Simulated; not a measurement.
# AlCu (Pm-3m): further runs, part 2 of 2

The steps go on from the part before.

**4. Relaxation of cell and atoms, PBEsol, target pressure 20 GPa, at which the enthalpy is minimised**

input.yaml

```yaml
crystal:
  lattice:
    - [2.997509, 0.0, 0.0]
    - [0.0, 2.997509, 0.0]
    - [0.0, 0.0, 2.997509]
  atoms:
    - { symbol: Cu, position: [0.5, 0.5, 0.5] }
    - { symbol: Al, position: [0.0, 0.0, 0.0] }
hamiltonian:
  xc: pbesol
  pseudopotentials: { kind: paw }
kpoints:
  mp_grid: { grid: [9, 9, 9] }
scf:
  occupations: { method: fermi_dirac, width: 0.05 }
output:
  forces: true
  stress: true
  eigenvalues: true
relax:
  f_tol: 0.01
  max_steps: 40
  cell: { stress_tol: 0.05, p_target: 20.0 }
```

Potentials or basis: built-in PAW.

Run with:

```
dft run input.yaml --threads 2 --pin off --max-ram 5632MiB --backend cpu --events-out ev --progress --plain --runs-dir out
```

Standard output:

```text
Warning: RAYON_NUM_THREADS=2 ignored (pool sized by the plan → 2); use --threads N
Engine: dft, aarch64-unknown-linux-gnu
Pseudopotentials: kind: paw
Pseudopotential: Cu, paw, valence charge 19, recommended cutoff 420 eV (normal), Cu.paw
Pseudopotential: Al, paw, valence charge 3, recommended cutoff 420 eV (normal), Al.paw
Functional definition: PBEsol
  exchange = pbesol_x
  correlation = pbesol_c
Crystal: 2 atoms, lattice volume = 26.933 Å³
Basis set: ecut = 420 eV, 515 PW (Γ), exchange–correlation on 48×48×48 points (8 copies of the dense FFT grid, shifted against one another)
Bands: 15, of which v1, the nominal top of the filled ones, is band 11 counted from 1 (10 counted from 0)
Symmetry: 48 space group operations
Space group: Pm-3m (ITA 221), of the structure as read, at distance tolerance 3.0e-5 Å
k-points: 35 of 729
Non-local potential: Cu, projectors of the file, l = 0: 3, l = 1: 2, l = 2: 3, l = 3: 1
Non-local potential: Al, projectors of the file, l = 0: 2, l = 1: 2, l = 2: 1
PAW form: soft (Blöchl's): semilocal exchange-correlation on the pseudo side does not see the compensation charge
PAW frozen core: Cu, regenerated for the run's functional, and the local potential with it (the file was generated under x = pbe(κ = 0.804, μ = 0.2195149727645171), c = pbe(β = 0.06672455060314922))
PAW frozen core: Al, regenerated for the run's functional, and the local potential with it (the file was generated under x = pbe(κ = 0.804, μ = 0.2195149727645171), c = pbe(β = 0.06672455060314922))
PAW one-centre angular grid: Cu, 590 points (default); XC on 64 Gauss nodes
PAW one-centre angular grid: Al, 110 points (default); XC on 64 Gauss nodes
Initial density: superposition of atomic densities (neutral atoms: chi_scale 0, normalization atom), corrected by the library's trained network
Initial wavefunctions: pseudopotential atomic-orbital guess
Functional: x = pbesol(κ = 0.804, μ = 0.12345679012345678), c = pbesol(β = 0.046)
SCF iter   1: F=—  HF=-7113.614577 eV  |F-HF|=—  |Δ(HF+E_count)|=         —  Δρ=1.68e-2  dr2=3.87e-2  ethr=1.77e-3  ⟨swp⟩=4.3  Hψ=2371  notcnv=0
preconditioner: auto → none  [metal: Δε(μ)=0.044 eV  Ē_g=9.631 eV  σ=0.050 eV  W_gap=0.22  n_scr=6 (ndim 8)  ℏωp=26.8 eV  f_vac=0.000  D(μ)=0.90/eV (n_scr^D=6)  sad-step TF]
SCF iter   2: F=—  HF=-7113.607386 eV  |F-HF|=—  |Δ(HF+E_count)|=   7.19e-3  Δρ=2.60e-3  dr2=9.38e-4  ethr=1.76e-4  ⟨swp⟩=2.5  Hψ=1132  notcnv=0  defer=4
SCF iter   3: F=—  HF=-7113.606957 eV  |F-HF|=—  |Δ(HF+E_count)|=   4.30e-4  Δρ=1.34e-3  dr2=2.37e-4  ethr=4.26e-6  ⟨swp⟩=2.1  Hψ=783  notcnv=0  defer=4
SCF iter   4: F=—  HF=-7113.606873 eV  |F-HF|=—  |Δ(HF+E_count)|=   8.38e-5  Δρ=8.45e-5  dr2=1.18e-6  ethr=1.08e-6  ⟨swp⟩=1.8  Hψ=692  notcnv=0  defer=4
SCF iter   5: F=—  HF=-7113.606859 eV  |F-HF|=—  |Δ(HF+E_count)|=   1.41e-5  Δρ=8.74e-6  dr2=7.06e-9  ethr=5.37e-9  ⟨swp⟩=2.0  Hψ=748  notcnv=0  defer=4
SCF iter   6: F=-7113.606859 eV  HF=-7113.606859 eV  |F-HF|=1.00e-11  |Δ(HF+E_count)|=   9.67e-9  Δρ=1.09e-6  dr2=1.32e-10  ethr=3.21e-11  ⟨swp⟩=4.0  Hψ=1565  notcnv=0
SCF 1 converged in 6 iterations: F = -7113.606859 eV  dr2 = 1.32e-10
relax step   1: F+E_penalty+E_count = -7113.60685884 eV  Δ(F+E_penalty+E_count) = +0.000e0 eV  max|allowed force component| = 2.353e-29 eV/Å  Δτ_max = 0.0000 Å  P = -4.693 GPa  Ω = 26.933 Å³  (6 SCF iters, dr2 threshold 1.00e-7 eV, accepted)
Crystal: 2 atoms, lattice volume = 23.095 Å³
Basis set: ecut = 420 eV, 461 PW (Γ), exchange–correlation on 48×48×48 points (8 copies of the dense FFT grid, shifted against one another)
Initial density: handed on by an earlier stage of this run
Initial wavefunctions: those handed on with the density
SCF iter   1: F=—  HF=-7113.622508 eV  |F-HF|=—  |Δ(HF+E_count)|=         —  Δρ=6.76e-2  dr2=7.79e-1  ethr=3.10e-3  ⟨swp⟩=4.3  Hψ=2525  notcnv=0
preconditioner: auto → none  [metal: Δε(μ)=0.100 eV  Ē_g=10.487 eV  σ=0.050 eV  W_gap=0.44  n_scr=6 (ndim 8)  ℏωp=28.9 eV  f_vac=0.000  D(μ)=0.69/eV (n_scr^D=6)]
SCF iter   2: F=—  HF=-7113.489358 eV  |F-HF|=—  |Δ(HF+E_count)|=   1.33e-1  Δρ=6.60e-3  dr2=1.25e-2  ethr=3.10e-3  ⟨swp⟩=2.0  Hψ=937  notcnv=0  defer=4
[... 32 lines left out ...]
Initial wavefunctions: pseudopotential atomic-orbital guess (no wavefunctions were taken with the density)
iter 1 solved again at ethr=1.16e-8 eV; its pass at ethr=3.10e-3 eV (dr2=2.55e-6 eV) is discarded
SCF iter   1: F=—  HF=-7113.462641 eV  |F-HF|=—  |Δ(HF+E_count)|=         —  Δρ=2.55e-4  dr2=2.19e-6  ethr=1.16e-8  ⟨swp⟩=3.0  Hψ=3882  notcnv=0
preconditioner: auto → none  [insulator: Δε(μ)=0.127 eV  Ē_g=10.986 eV  σ=0.050 eV  W_gap=0.56  n_scr=6 (ndim 8)  ℏωp=29.0 eV  f_vac=0.000  D(μ)=0.69/eV (n_scr^D=6)  ε∞_Penn≈8.0]
SCF iter   2: F=—  HF=-7113.462645 eV  |F-HF|=—  |Δ(HF+E_count)|=   4.13e-6  Δρ=1.73e-4  dr2=2.85e-6  ethr=9.97e-9  ⟨swp⟩=2.0  Hψ=906  notcnv=0
SCF iter   3: F=—  HF=-7113.462645 eV  |F-HF|=—  |Δ(HF+E_count)|=   7.29e-7  Δρ=7.26e-5  dr2=5.31e-7  ethr=9.97e-9  ⟨swp⟩=2.1  Hψ=727  notcnv=0
SCF iter   4: F=—  HF=-7113.462645 eV  |F-HF|=—  |Δ(HF+E_count)|=   1.81e-7  Δρ=6.33e-6  dr2=2.29e-9  ethr=2.41e-9  ⟨swp⟩=2.3  Hψ=784  notcnv=0
iter 5 did not close the SCF: its close was put off for the readings that it lacked (scf_convergence_deferred on its scf_iter line)
SCF iter   5: F=-7113.462645 eV  HF=-7113.462645 eV  |F-HF|=1.82e-12  |Δ(HF+E_count)|=   1.79e-9  Δρ=4.36e-7  dr2=1.98e-11  ethr=1.04e-11  ⟨swp⟩=2.6  Hψ=914  notcnv=0
SCF iter   6: F=-7113.462645 eV  HF=-7113.462645 eV  |F-HF|=1.82e-12  |Δ(HF+E_count)|=  1.82e-12  Δρ=4.66e-8  dr2=9.29e-14  ethr=1.00e-12  ⟨swp⟩=3.9  Hψ=2091  notcnv=0
SCF 5 converged in 6 iterations: F = -7113.462645 eV  dr2 = 9.29e-14
relax step   5: F+E_penalty+E_count = -7113.46264528 eV  Δ(F+E_penalty+E_count) = +1.568e-3 eV  max|allowed force component| = 2.076e-29 eV/Å  Δτ_max = 0.0000 Å  P = +19.975 GPa  Ω = 22.971 Å³  stress off target by 2.55e-2 GPa  SCF on the basis re-selected at this cell (its energy is not comparable with the rows above)  (6 SCF iters)
basis re-selected at this cell: Δ(F+E_penalty+E_count) = +1.568e-3 eV, ΔP = -0.023 GPa vs the last step (what re-selecting the basis moved, of the pressure what is left beyond the Pulay correction that the steps carried, after the strain that the cell walked since its last selection, with what the two solves' SCF thresholds leave and, on support functions, any second-order correction that the steps lacked; it is no measure of the basis error at this ecutwfc). The dense FFT grid was sized anew with the basis: this SCF ran on 20×20×20 points, the steps before it on 24×24×24, so part of this shift can come from that change (see relax.cell in the input reference). This SCF's stress stands 2.55e-2 GPa from its target on what of the cell is left free (relax.cell.stress_tol is 5.00e-2 GPa) and its largest allowed force component is 2.08e-29 eV/Å (relax.f_tol is 1.00e-2 eV/Å): within both
SCF converged after 6 iterations
Free energy (F): -7113.462645 eV
Harris-Foulkes:  -7113.462645 eV  (|F-HF|=1.82e-12)
Internal energy: -7113.456972 eV  (E = F + TS)
E sigma→0 (E₀):  -7113.459809 eV
Entropy (-TS):   -0.005673 eV (-2.836 meV/atom)
Fermi energy:    15.690022 eV
--- Per-component energies (eV) ---
  E_band       = -386.379311
  E_kinetic    = 329.191358
  E_local      = -4963.388774  (includes V_loc(G=0)·N_el)
  E_nonlocal   = 397.639948
  E_hartree    = 2222.842401
  E_xc         = -132.056676
  E_vxc        = -149.318204  (∫ρ·V_xc dr)
  E_paw        = -2077.471245  (= ΣΔE_a)
  E_vpaw       = -446.188616  (= ΣTr[D̂ρ^β])
  E_aug_tail   = 0.000189  (compensation charges beyond the density's cutoff)
  E_ewald      = -2890.439515
  E_core_change = 0.225341  (= ΣΔE_core)
  E_smearing   = -0.005673  (= −TS)
  E_closure    = -0.000000  (closes the sum)
  Σ components = -7113.462645   (vs F -7113.462645, Δ=0.00e0)
--- Forces (eV/Å), atoms counted from 1 ---
  atom   1  Cu    -0.00000000    -0.00000000    -0.00000000
  atom   2  Al    -0.00000000    -0.00000000     0.00000000
  max |Σ_I F_I| component: 4.26e-29 eV/Å
--- Stress (GPa, compression-positive) ---
       19.974530       0.000000       0.000000
        0.000000      19.974530      -0.000000
       -0.000000      -0.000000      19.974530
  P = ⅓ Tr σ = 19.9745 GPa (199.745 kbar)
--- Band table (eV; the first three rows and the last of 35) ---
  k-point 0: bands = ["-98.5504", "-56.0572", "-56.0572", "-56.0572", "2.9087", "9.9677", "9.9677", "11.3180", "11.3180", "11.3180", "19.9881", "19.9881", "19.9881", "22.3115", "22.3115"]
  k-point 1: bands = ["-98.5503", "-56.0591", "-56.0571", "-56.0571", "3.1417", "9.9786", "10.0080", "11.2463", "11.2463", "11.3261", "17.8640", "20.2685", "20.2685", "22.3683", "24.1151"]
  k-point 2: bands = ["-98.5500", "-56.0639", "-56.0567", "-56.0567", "3.8318", "9.9202", "10.1118", "11.0741", "11.0741", "11.3469", "15.1692", "21.0679", "21.0679", "22.5316", "25.8137"]
  k-point 34: bands = ["-98.5477", "-56.0703", "-56.0703", "-56.0703", "9.2847", "9.4367", "9.4367", "11.7350", "11.7350", "14.6494", "15.9665", "15.9665", "18.1719", "18.8275", "18.8275"]
--- Relaxed structure (4 steps of the walk, 4 accepted, 1 SCFs on fresh bases) ---
  F+E_penalty+E_count = -7113.46264528 eV   max|allowed force component| = 2.076e-29 eV/Å   (the final SCF, on the basis selected at the relaxed cell)
  cell:  # Å, volume = 22.9712 Å³
    - [2.8426774519053524, -1.6089539743735032e-33, 3.3382785702712086e-33]
    - [-1.6089539743735032e-33, 2.8426774519053524, 0.0]
    - [3.3382785702712086e-33, 0.0, 2.8426774519053524]
  atoms:
    - { symbol: Cu, position: [0.5, 0.5, 0.5] }
    - { symbol: Al, position: [1.1779352671534356e-34, 3.2125507286004196e-35, -4.28340097146718e-35] }
```

Run time: 3.6 s. Hardware: 2 threads of Arm Neoverse V1, shared host; peak memory 0.29 GiB.

What came out:

* Free energy: -7113.4626 eV
* Relaxed volume: 11.49 Å³/atom
* Relaxed cell: a = 2.843 Å, b = 2.843 Å, c = 2.843 Å, α = 90.00°, β = 90.00°, γ = 90.00°
* Space group after relaxing (to 0.05 Å): Pm-3m (No. 221)
* Energy change on relaxing (the enthalpy is what falls): +72.1 meV/atom
* Ionic steps: 5
* Pressure after relaxing: 20.0 GPa
* Band gap on the k mesh: none (metal or under the smearing width)

The path:
| step | energy change (eV) | largest force (eV/Å) | volume (Å³) |
| --- | --- | --- | --- |
| 1 | 0.0000 | 0.0000 | 26.93 |
| 2 | 0.1277 | 0.0000 | 23.10 |
| 3 | 0.1471 | 0.0000 | 22.94 |
| 4 | 0.1426 | 0.0000 | 22.97 |
| 5 | 0.1442 | 0.0000 | 22.97 |

Final structure:
```
Cu Al
1.0
     2.84268    0.00000    0.00000
     0.00000    2.84268    0.00000
     0.00000    0.00000    2.84268
Cu Al
1 1
Direct
  0.50000 0.50000 0.50000
  0.00000 0.00000 0.00000
```

Caveat: the plane-wave basis is chosen anew once the cell has moved, so the energies of steps on either side of that aren't comparable; the PAW data sets come from PBE, with cores solved anew for the run's functional, which leaves a small shift of forces and pressure.

**5. The runs side by side**

| cell | target pressure (GPa) | gap on the mesh (eV) | pressure (GPa) |
| --- | --- | --- | --- |
| relaxed to 5 GPa | 5 | none | 5.0 |
| relaxed to 10 GPa | 10 | none | 10.0 |
| relaxed to 20 GPa | 20 | none | 20.0 |

Alike in all rows: task relaxation of cell and atoms; level PBEsol; potentials or basis built-in PAW; no spin polarisation; k mesh 9 × 9 × 9; cutoff (eV) 420; smearing fermi-dirac 0.05 eV.

Caveats: the plane-wave basis is chosen anew once the cell has moved, so the energies of steps on either side of that aren't comparable; the PAW data sets come from PBE, with cores solved anew for the run's functional, which leaves a small shift of forces and pressure.

Total energies depend on the potentials used, so only differences within one code and one set of settings carry meaning.
